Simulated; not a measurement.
## SrRh₂: do energies and stresses tell the same story?

These are results of DFT PBE, scalar-relativistic, plane waves, PAW, not measurements.

Settings: cutoff 420 eV, Γ-centred mesh 8×8×8 on the computed 6-atom cell, Gaussian smearing of 0.10 eV; no spin polarisation.

Relaxed cell: Fd-3m, a = 7.752 Å, b = 7.752 Å, c = 7.752 Å, α = 90.00°, β = 90.00°, γ = 90.00°, 6 atoms in the primitive cell. Whether it is the stable form of this composition wasn't checked.

Energies at zero smearing and pressures from the stress tensor, at volumes with shape and atoms relaxed:
```tsv
V (Å³/atom)	E − E(first) (meV/atom)	P (GPa)
17.079	0.00	18.59
17.661	-56.44	12.68
18.243	-93.14	7.70
18.825	-113.24	3.52
19.408	-119.37	0.00
19.990	-113.76	-2.96
20.572	-98.28	-5.45
21.348	-64.96	-8.16
```

Question: Check P = −dE/dV between neighbouring volumes, and get the bulk modulus from the pressures alone.

Answer: With 1 eV/Å³ = 160.2 GPa:
```tsv
middle V (Å³/atom)	−ΔE/ΔV (GPa)	mean P (GPa)
17.370	15.530	15.635
17.952	10.100	10.188
18.534	5.532	5.608
19.117	1.688	1.757
19.699	-1.544	-1.484
20.281	-4.260	-4.208
20.960	-6.876	-6.805
```

The two differ by 0.11 GPa at most. The mean of two end pressures misses the average over a step by about ΔV² P″/12, up to 0.08 GPa here; with that taken off 0.02 GPa remains. Around V = 19.408 Å³/atom, the two neighbours give B = −V ΔP/ΔV = 19.408 × 6.48 / 1.164 = 108.0 GPa, against B0 = 107.5 GPa from the Birch–Murnaghan fit of the energies.

Cost: 9 runs of about 3.3 core-minutes in all, on Arm Neoverse V1 (shared hosts).